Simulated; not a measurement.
# CaHI, space group P4/nmm: a single point from a YAML input

Program: an electronic-structure code through its Python package.

The script reads `input.yaml`:
```yaml
crystal:
  lattice:
    - [4.071, 0.0, 0.0]
    - [0.0, 4.071, 0.0]
    - [0.0, 0.0, 8.941]
  atoms:
    - { symbol: Ca, position: [0.0, 0.5, 0.16] }
    - { symbol: Ca, position: [0.5, 0.0, 0.84] }
    - { symbol: H, position: [0.0, 0.0, 0.0] }
    - { symbol: H, position: [0.5, 0.5, 0.0] }
    - { symbol: I, position: [0.0, 0.5, 0.675] }
    - { symbol: I, position: [0.5, 0.0, 0.325] }
kpoints:
  mp_grid: { grid: [4, 4, 2] }
hamiltonian:
  xc: pbe
scf:
  occupations: { method: fixed }
basis:
  ecutwfc: 470
output:
  forces: true
  stress: true
```

The cells in order, each with its output:

**Cell 1**
```python
import dft as az
import numpy as np
import pandas as pd
```

**Cell 2**
```python
result = az.Session.from_deck("input.yaml").plan().execute()
rep = result.report

result.unlabelled_reasons
```
Output:
```text
[]
```

**Cell 3**
```python
[(site.symbol, site.position_frac.round(4).tolist()) for site in result.lattice.sites]
```
Output:
```text
[(<Element.CA: 'Ca'>, [0.0, 0.5, 0.16]), (<Element.CA: 'Ca'>, [0.5, 0.0, 0.84]),
 (<Element.H: 'H'>, [0.0, 0.0, 0.0]), (<Element.H: 'H'>, [0.5, 0.5, 0.0]),
 (<Element.I: 'I'>, [0.0, 0.5, 0.675]), (<Element.I: 'I'>, [0.5, 0.0, 0.325])]
```

**Cell 4**
```python
print("%-22s %14.5f eV" % ("F = E - TS", rep["free_energy_ev"]))
print("%-22s %14.5f eV" % ("E", rep["internal_energy_ev"]))
print("%-22s %14.5f eV" % ("Harris-Foulkes", rep["harris_foulkes_ev"]))
print("%-22s %14.5f eV" % ("Fermi level", rep["fermi_energy_ev"]))
```
Output:
```text
F = E - TS               -18697.76385 eV
E                        -18697.76385 eV
Harris-Foulkes           -18697.76385 eV
Fermi level                   5.04546 eV
```

**Cell 5**
```python
table = pd.DataFrame(rep["forces_ev_ang"], columns=["fx", "fy", "fz"])
table.insert(0, "atom", [site["symbol"] for site in rep["lattice"]["sites"]])
table.round(4)
```
Output:
```text
  atom   fx   fy      fz
0   Ca  0.0  0.0 -0.9102
1   Ca  0.0  0.0  0.9102
2    H  0.0  0.0 -0.0000
3    H  0.0  0.0 -0.0000
4    I  0.0  0.0 -0.0292
5    I  0.0  0.0  0.0292
```

**Cell 6**
```python
stress = np.array(rep["stress_gpa"])
print(f"pressure {np.trace(stress) / 3:.3f} GPa")
np.round(stress, 3) + 0.0
```
Output:
```text
pressure -1.031 GPa
array([[-0.847,  0.   ,  0.   ],
       [ 0.   , -0.847,  0.   ],
       [ 0.   ,  0.   , -1.399]])
```

Caveats:
- Absolute energies stand on the zero of these potentials, so only differences at equal settings mean something. A total without «per atom» is that of the cell as typed.
- The zero of the levels is a convention of the potentials, so an absolute Fermi energy is no work function.
- Pressure is positive in compression.
- The structure is a deposited one; some such entries were measured under pressure or heat, so a shift against it needn't be the functional's error alone.
- Finished in 2.4 s on 1 thread of Intel(R) Xeon(R) 6975P-C (Granite Rapids), on a shared host, peak memory 0.51 GiB.

(Lines on the test bed's own set-up are left out of the output.)
